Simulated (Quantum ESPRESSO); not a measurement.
**CuPd (Skaergaardite) under changes of volume**

One of the cells (13.339 Å³/atom); the others are scaled copies at fixed shape and fractional positions:

```
CELL_PARAMETERS angstrom
2.98800 0.00000 0.00000
0.00000 2.98800 0.00000
0.00000 0.00000 2.98800
ATOMIC_POSITIONS crystal
Pd 0.50000 0.50000 0.50000
Cu 0.00000 0.00000 0.00000
```

* Program: Quantum ESPRESSO 7.5
* Functional: r2SCAN
* Potentials or basis: SG15 PBE 1.2
* Cutoff: 1197 eV
* Density cutoff: 4789 eV
* k mesh: 7 × 7 × 7
* Occupations: fermi-dirac, width 0.05 eV
* Spin: no spin polarisation

```tsv
volume (Å³/atom)	energy over the lowest point (meV/atom)	pressure (GPa)
12.538	21.05	10.4
12.805	7.30	5.9
13.072	0.56	2.0
13.339	0.00	-1.5
13.605	4.87	-4.5
13.872	?	?
14.139	28.34	-9.6
```

**Question.** What does the run at 13.872 Å³/atom give?

**Answer.** Energy over the lowest point 14.50 meV/atom; pressure -7.2 GPa.

Worked out: A Birch-Murnaghan fit of order 3 (a polynomial in V^(-2/3)) to the other rows has its minimum at 13.23 Å³/atom with B0 = V·E''(V) = 170 GPa and B' = 5.4. It gives 14.50 meV/atom at 13.872 Å³/atom, against the run's 14.50, and -dE/dV = -7.1 GPa, against -7.2.

Energies are extrapolated to zero smearing.

Caveats: the potentials were made for another functional, which shifts forces and pressure.

Time and hardware: 7 timed runs behind this (r2SCAN single point; inputs of 2 atoms) needed 4.1 to 4.4 min of wall time each (median 4.2 min), on 2 MPI ranks of Arm Neoverse V2. Launch command: `OMP_NUM_THREADS=1 mpirun -n 2 pw.x -nk 2 -in pw.in > pw.out`. The hosts were shared with other jobs, which can slow a run.
